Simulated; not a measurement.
CaF$_{2}$, DFT, PBEsol, PAW with the program's default frozen-core files, scalar-relativistic, run on 1 thread of Arm Neoverse V1 on a shared host.

The cell comes from COD entry 5000222, which wasn't checked; take it as a given geometry. The listed cell was then made from it by scaling, straining or moving an atom.

Command: `dft run input.yaml --threads 1 --pin off --max-ram 6144MiB --backend cpu --events-out ev --progress --plain --runs-dir out`

```yaml
crystal:
  lattice:
    - [0.0, 2.73125, 2.785875]
    - [2.73125, 0.0, 2.785875]
    - [2.73125, 2.73125, 0.0]
  atoms:
    - { symbol: Ca, position: [0.0, 0.0, 0.0] }
    - { symbol: F, position: [0.25, 0.25, 0.25] }
    - { symbol: F, position: [0.75, 0.75, 0.75] }
kpoints:
  mp_grid: { grid: [8, 8, 8] }
scf:
  occupations: { method: fermi_dirac, width: 0.02 }
hamiltonian:
  xc: pbesol
  pseudopotentials: { kind: paw }
output:
  forces: true
  stress: true
  eigenvalues: true
  efg: { contact_densities: true }
  write_density: true
  write_potential: true
  elf: true
  volumetric_format: npy
```

Task: How large is the problem that the program sets up?

Result: 59 irreducible k-points, 837 plane waves at Γ, 16 bands.

Task: About how long does it take, and how much memory does it use?

Result: 3.8 s of wall time for 6 SCF iterations, with a peak of 0.34 GiB. Times on shared machines scatter by tens of per cent.

Task: And the same cell and mesh by crystal-made all-electron datasets, asked for forces, stress, eigenvalues, efg, on the same hardware?

Result: 6.5 s, peak memory 0.41 GiB.
